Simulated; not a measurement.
MgSc: energy above lowest point against volume scale

Results calculated with an electronic-structure code, not measured. Free energy against uniform scaling of the volume at fixed shape and fractions; periodic cell, basis, potentials, k mesh and filling as listed.

The cell before it is scaled or strained (space group Pm-3m, No. 221):
```
CELL_PARAMETERS angstrom
3.59650 0.00000 0.00000
0.00000 3.59650 0.00000
0.00000 0.00000 3.59650
ATOMIC_POSITIONS crystal
Mg 0.00000 0.00000 0.00000
Sc 0.50000 0.50000 0.50000
```

Settings of every row: functional PBE; dispersion none; potentials PAW; wave cutoff 500 eV; density cutoff 2000 eV; k mesh 7x7x7; k shift 0x0x0; occupations gaussian; smearing width 0.05 eV; spin none.

Limits: coarse k mesh, up to 40 meV an atom off; the cell comes from a prototype or a list of computed structures and needn't be the stable phase.

```
row  volume scale  V (Å³/atom)  energy above lowest point (meV/atom)
  1           0.9       20.934                                  41.5
  2         0.925       21.516                                  22.1
  3          0.95       22.097                                   9.2
  4         0.975       22.679                                   2.1
  5             1        23.26                                     0
  6         1.025       23.842                                     ?
  7          1.05       24.423                                   8.9
  8         1.075       25.005                                  18.8
  9           1.1       25.586                                  31.9
```

Question: what energy above lowest point should row 6 give?

Worked fit of energy above lowest point. Take u = (V_r/V)^(2/3) − 1 with V_r = 22.97 Å³ an atom, which is twice the finite (Eulerian) strain; such expansions in the strain, on which the Birch-Murnaghan equation of state is built, carry the rest volume and the bulk modulus. The shown rows have u = 0.06383, 0.04456, 0.02617, 0.00854, -0.00833, -0.04007, -0.05502, -0.06938. Least squares give energy above lowest point = 0.45 + 118.4 × u + 8229 × u² meV/atom; a straight line predicts inner rows, each left out in turn, worse (root mean square 12 against 0.047 meV/atom). The rows lie off it by 0.0, 0.0, 0.0, 0.0, 0.0, 0.0, 0.0, 0.1. Its lowest point lies at u = -0.0072, or V = 23.22 Å³ an atom, and the curvature there gives the bulk modulus at fixed shape and fractions, B = (4/9)(1 + u)² E″(u)/V = 49.7 GPa. The withheld row has u = -0.02453, so the fit gives 0.45 + 118.4 × (-0.02453) + 8229 × (-0.02453)² = 2.5 meV/atom.

The calculation gave 2.4 meV/atom. The fit lies 0.1 meV/atom (0.24 % of the column's range) above it, one unit of the last digit.

Timing: 9 timed runs behind this (inputs of 2 atoms) took 0.64 to 0.78 s of wall time each (median 0.72 s), on one thread (processor not recorded). The program was a development build.
